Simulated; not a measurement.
CuAu3:

```xyz
4
Lattice="-1.9906 1.9906 4.0821 1.9906 -1.9906 4.0821 1.9906 1.9906 -4.0821" Properties=species:S:1:pos:R:3 pbc="T T T"
Au    0.0000    0.0000    4.0821
Au    1.9906    0.0000    2.0410
Au    0.0000    1.9906    2.0410
Cu    0.0000    0.0000    0.0000
```

The cell comes from a database or a generator and needn't be the stable form of this composition.

Program: an electronic-structure code. Alike in all runs: task band structure; potentials or basis all-electron LAPW, scalar-relativistic; no spin polarisation; cell as given; k mesh 9 × 9 × 9; cutoff (eV) 244; smearing fermi-dirac 0.05 eV; basis error allowed 0.002 eV/atom.

Order these runs on this cell by their pressure, lowest first.
A. level LDA
B. level PBEsol
C. level r2SCAN

A (-9.3 GPa), B (-4.5 GPa), C (-0.4 GPa).

Timing: 3 timed runs behind this (inputs of 4 atoms) needed 60 to 75 s of wall time each, on 2 threads of AMD EPYC 7R43 (Zen 3). The hosts were shared, so the times are rough. The program was a development build.
